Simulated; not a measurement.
BAs: a sublattice moved along a line

Computed with an electronic-structure code, DFT r2SCAN, scalar-relativistic, plane waves, PAW. Settings: plane waves to 500 eV, k-mesh 10×10×10 (Γ-centred), Gaussian smearing 0.05 eV. No spin polarisation. Energies are free energies at this smearing, counted from the undisturbed cell; pressure is positive in compression.

Reference structure (as given, not relaxed at this level; it stands at 0.6 GPa):

```yaml
crystal:
  lattice:
    - [0.00000, 2.38850, 2.38850]
    - [2.38850, 0.00000, 2.38850]
    - [2.38850, 2.38850, 0.00000]
  atoms:
    - { symbol: B, position: [0.00000, 0.00000, 0.00000] }
    - { symbol: As, position: [0.75000, 0.75000, 0.75000] }
```

Every As atom is moved by x along the Cartesian unit vector (0.577, 0.577, 0.577); the cell and all other atoms stay fixed.

| x (Å) | ΔE (meV/cell) | force along x on the moved atoms (eV/Å) | pressure (GPa) | gap on the mesh (eV) |
| --- | --- | --- | --- | --- |
| -0.2000 | ? | 2.33 | ? | 0.00 |
| -0.1500 | 161.6 | ? | 1.8 | 0.00 |
| -0.1000 | 76.3 | 1.44 | 1.2 | 0.45 |
| -0.0500 | 20.2 | 0.78 | 0.8 | 0.92 |
| 0.0000 | 0.0 | 0.00 | 0.6 | 1.37 |
| 0.0500 | 22.4 | -0.92 | 0.8 | 1.14 |
| 0.1000 | 94.4 | -1.98 | 1.4 | 0.86 |
| 0.1500 | 223.3 | -3.20 | 2.5 | 0.54 |
| 0.1750 | 311.5 | ? | ? | 0.36 |
| 0.2000 | 416.9 | -4.58 | 4.2 | 0.15 |

Where the gap reads zero the k-mesh, chosen for the insulator, is on the coarse side.

Give the withheld values.

ΔE (meV/cell) at x (Å) = -0.2000: 269.0; pressure (GPa) at x (Å) = -0.2000: 2.5; force along x on the moved atoms (eV/Å) at x (Å) = -0.1500: 1.94; force along x on the moved atoms (eV/Å) at x (Å) = 0.1750: -3.87; pressure (GPa) at x (Å) = 0.1750: 3.3.

Cost: 10 of the runs behind this (r2SCAN single point; inputs of 2 atoms) needed 14 to 20 s of wall time each (median 16 s), on one thread of Intel Xeon at 2.5 GHz (Skylake/Cascade Lake). Launch command: `dft run input.yaml --threads 1 --pin off --max-ram 2560MiB --backend cpu --events-out ev --progress --plain --runs-dir out`. The hosts were shared, so the times are rough. The program was a development build.
